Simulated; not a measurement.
## AlP: moving P off its site

AlP, P6_3mc, a = 3.888 Å, c = 6.381 Å. This isn't the usual stable structure of the compound. The program: PBE, PAW, 420 eV, Γ-centred 12×12×4 mesh on 4 atoms, Gaussian smearing 0.05 eV; no spin polarisation.

```
Al P
1.0
     3.88762    0.00000    0.00000
    -1.94381    3.36678    0.00000
     0.00000    0.00000    6.38084
Al P
2 2
Direct
  0.33333 0.66667 0.00005
  0.66667 0.33333 0.50005
  0.33333 0.66667 0.37495
  0.66667 0.33333 0.87495
```

Atom 3 (P) moves by x along the unit vector (-0.500, -0.866, 0.000), with its periodic images; all else is held. y is the free energy of the cell over the start, F the force along the path summed over the moved atoms. Symmetry makes y even in x.

| x (Å) | y (meV) | F (eV/Å) |
| --- | --- | --- |
| -0.300 | ? | ? |
| -0.180 | 157.6 | 1.77 |
| -0.060 | 17.4 | 0.58 |
| 0.000 | 0.0 | 0.00 |
| 0.120 | 69.7 | -1.17 |
| 0.210 | 215.3 | -2.08 |
| 0.240 | 282.2 | -2.39 |
| 0.270 | 358.7 | -2.71 |

**Question.** Fit y = c2 x² + c4 x⁴ to the energies of the other rows, give the force constant, and predict energy and force of the missing row.

**Answer.** Least squares on the rows shown. y = 4821.0 x² + 1364.1 x⁴. The force constant is 2 c2 = 9.64 eV/Å² (for all images moving together, not for a lone atom). The force −dy/dx at the missing row is 3.04 eV/Å (computed 3.04). At x = -0.300 the fit asked for gives 444.9 meV. The run gave 444.9 meV, the same to the digits shown.

Cost: 8 runs of about 2.8 core-minutes in all, on Intel Xeon Platinum 8488C (Sapphire Rapids) (shared hosts).